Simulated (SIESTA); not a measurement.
## NbH2 under changes of volume

One of the cells (8.076 Å³/atom); the others are scaled copies at fixed shape and fractional positions:

```
CELL_PARAMETERS angstrom
0.00000 2.29661 2.29661
2.29661 0.00000 2.29661
2.29661 2.29661 0.00000
ATOMIC_POSITIONS crystal
Nb 0.00000 0.00000 0.00000
H 0.75000 0.75000 0.75000
H 0.25000 0.25000 0.25000
```

- Program: SIESTA 5.4.2
- Functional: PBE
- Potentials or basis: PseudoDojo 0.4 standard (PBE files)
- Basis: DZP (energy shift 0.002 Ry; radii capped at 9.5 bohr)
- Grid cutoff: 800 Ry
- Energy shift: 0.002 Ry
- k mesh: 10 × 10 × 10
- Occupations: fermi-dirac, width 0.05 eV
- Spin: no spin polarisation

```csv
volume (Å³/atom),energy over the lowest point (meV/atom),pressure (GPa)
7.442,14.64,12.1
7.600,5.12,7.3
7.759,0.00,3.1
8.076,1.11,-4.0
8.234,6.60,-7.0
8.392,?,?
```

Question: What does the run at 8.392 Å³/atom give?

Answer: Energy over the lowest point 14.89 meV/atom; pressure -9.6 GPa.

Worked out: A Birch-Murnaghan fit of order 3 (a polynomial in V^(-2/3)) to the other rows has its minimum at 7.89 Å³/atom with B0 = V·E''(V) = 181 GPa and B' = 4.4. It gives 14.90 meV/atom at 8.392 Å³/atom, against the run's 14.89, and -dE/dV = -9.7 GPa, against -9.6.

Energies are extrapolated to zero smearing.

Caveats: semicore shells carry a single zeta, which can move pressures by several GPa and volumes by a few percent; the basis of atomic orbitals isn't converged, which shifts pressures, moduli and gaps.

Timing: 6 timed runs behind this (PBE single point; inputs of 3 atoms) took 50 to 56 s of wall time each (median 54 s), on one thread of AMD EPYC 9R45 (Zen 5). Launch command: `siesta < NbH2.fdf > NbH2.out 2>&1`. The hosts were shared with other jobs.
